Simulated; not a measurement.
Input and command of a calculation (plane waves; scalar-relativistic PAW potentials unless the input names others):

```yaml
crystal:
  lattice:
    - [0.0, 2.4769598681, 2.4769598681]
    - [2.4769598681, 0.0, 2.4769598681]
    - [2.4769598681, 2.4769598681, 0.0]
  atoms:
    - { symbol: Ga, position: [0.0, 0.0, 0.0] }
    - { symbol: P, position: [0.5, 0.5, 0.5] }
basis:
  ecutwfc: 500
kpoints:
  mp_grid: { grid: [14, 14, 14] }
hamiltonian:
  xc: r2scan
scf:
  occupations: { method: gaussian, width: 0.1 }
  convergence: { dr2_threshold: 1.0e-14 }
  max_iter: 60
output:
  forces: true
  eigenvalues: true
  stress: true
```

```bash
dft run input.yaml --threads 1 --pin off --max-ram 2560MiB --backend cpu --events-out ev --progress --plain --runs-dir out
```

Abridged log:
```
Pseudopotentials: kind: paw
Pseudopotential: Ga, paw, valence charge 13, recommended cutoff 500 eV (meta_gga)
Pseudopotential: P, paw, valence charge 5, recommended cutoff 500 eV (meta_gga)
Functional definition: r2SCAN
Crystal: 2 atoms, lattice volume = 30.394 Å³
Basis set: ecut = 500 eV, 749 PW (Γ), exchange–correlation on 108×108×108 points (64 copies of the dense FFT grid, shifted against one another)
Bands: 13, of which v1, the nominal top of the filled ones, is band 9 counted from 1 (8 counted from 0)
Symmetry: 48 space group operations
Space group: Fm-3m (ITA 225), of the structure as read, at distance tolerance 3.1e-5 Å
k-points: 104 of 2744
Initial density: superposition of atomic densities (neutral atoms: chi_scale 0, normalization atom), corrected by the library's trained network
Initial wavefunctions: pseudopotential atomic-orbital guess
Functional: x = r2scan, c = r2scan; τ floored in thin density (d = 2e-4 eV/Å³)
SCF iter   1: F=—  HF=-4549.349246 eV  |F-HF|=—  |Δ(HF+E_count)|=         —  Δρ=8.19e-3  dr2=1.19e-2  dr2_τ=7.33e-3  ethr=1.77e-3  ⟨swp⟩=5.9  Hψ=8658  notcnv=0
SCF iter   2: F=—  HF=-4549.387166 eV  |F-HF|=—  |Δ(HF+E_count)|=   3.79e-2  Δρ=2.06e-3  dr2=6.95e-4  dr2_τ=8.97e-5  ethr=6.64e-5  ⟨swp⟩=2.0  Hψ=3534  notcnv=0  defer=2
SCF iter   3: F=—  HF=-4549.386958 eV  |F-HF|=—  |Δ(HF+E_count)|=   2.07e-4  Δρ=1.58e-3  dr2=3.61e-4  dr2_τ=1.12e-5  ethr=3.86e-6  ⟨swp⟩=2.4  Hψ=2225  notcnv=0  defer=2
SCF iter   4: F=—  HF=-4549.387165 eV  |F-HF|=—  |Δ(HF+E_count)|=   2.07e-4  Δρ=3.49e-4  dr2=4.64e-5  dr2_τ=1.83e-6  ethr=2.00e-6  ⟨swp⟩=2.1  Hψ=1859  notcnv=0  defer=2
SCF iter   5: F=—  HF=-4549.387151 eV  |F-HF|=—  |Δ(HF+E_count)|=   1.41e-5  Δρ=6.07e-5  dr2=1.60e-6  dr2_τ=2.40e-8  ethr=2.58e-7  ⟨swp⟩=2.0  Hψ=1664  notcnv=0  defer=2
SCF iter   6: F=—  HF=-4549.387150 eV  |F-HF|=—  |Δ(HF+E_count)|=   8.19e-7  Δρ=8.84e-6  dr2=2.39e-8  dr2_τ=9.70e-10  ethr=8.87e-9  ⟨swp⟩=2.0  Hψ=2300  notcnv=0  defer=2
SCF iter   7: F=—  HF=-4549.387150 eV  |F-HF|=—  |Δ(HF+E_count)|=   1.43e-8  Δρ=1.79e-6  dr2=1.52e-9  dr2_τ=4.52e-11  ethr=1.33e-10  ⟨swp⟩=2.6  Hψ=2313  notcnv=0  defer=2
SCF iter   8: F=—  HF=-4549.387150 eV  |F-HF|=—  |Δ(HF+E_count)|=  2.20e-10  Δρ=4.00e-7  dr2=7.49e-11  dr2_τ=5.25e-13  ethr=8.42e-12  ⟨swp⟩=2.0  Hψ=1730  notcnv=0  defer=2
SCF iter   9: F=—  HF=-4549.387150 eV  |F-HF|=—  |Δ(HF+E_count)|=  5.46e-12  Δρ=1.29e-7  dr2=6.35e-12  dr2_τ=5.05e-14  ethr=4.16e-13 (applied; sched 1.00e-12)  ⟨swp⟩=2.0  Hψ=1783  notcnv=0  defer=2
SCF iter  10: F=-4549.387150 eV  HF=-4549.387150 eV  |F-HF|=2.73e-12  |Δ(HF+E_count)|=    0.00e0  Δρ=5.50e-9  dr2=8.59e-15  dr2_τ=7.77e-16  ethr=1.00e-12  ⟨swp⟩=4.2  Hψ=6678  notcnv=0
SCF 1 converged in 10 iterations: F = -4549.387150 eV  dr2 = 8.59e-15
SCF converged after 10 iterations
Free energy (F): -4549.387150 eV
Harris-Foulkes:  -4549.387150 eV  (|F-HF|=2.73e-12)
Internal energy: -4549.382553 eV  (E = F + TS)
E sigma→0 (E₀):  -4549.384852 eV
Entropy (-TS):   -0.004597 eV (-2.298 meV/atom)
Fermi energy:    11.041464 eV
--- Forces (eV/Å), atoms counted from 1 ---
  atom   1  Ga     0.00000000     0.00000000     0.00000000
  atom   2  P      0.00000000     0.00000000     0.00000000
--- Stress (GPa, compression-positive) ---
       12.064967       0.000000       0.000000
        0.000000      12.064967       0.000000
        0.000000       0.000000      12.064967
  P = ⅓ Tr σ = 12.0650 GPa (120.650 kbar)
```

One setting here is needlessly strict: a threshold far tighter than needed (scf.convergence.dr2_threshold: not typed → 1e-14). It leaves the result as it was and can only cost iterations: the run converged in 10 SCF iterations (reference: 6) with an energy at zero smearing within 0.01 meV/atom of the reference's, pressure 12.06 GPa, largest force 0.000 eV/Å, no gap on the mesh. A reference run from the same start on usual settings converged with pressure 12.06 GPa, largest force 0.000 eV/Å, no gap on the mesh.

Timing: of two timed runs behind this (inputs of 2 atoms), the shorter needed 10 s of wall time and the longer 11 s, on one thread (processor not recorded). Of these: r2SCAN single point, 10 s. The program was a development build.
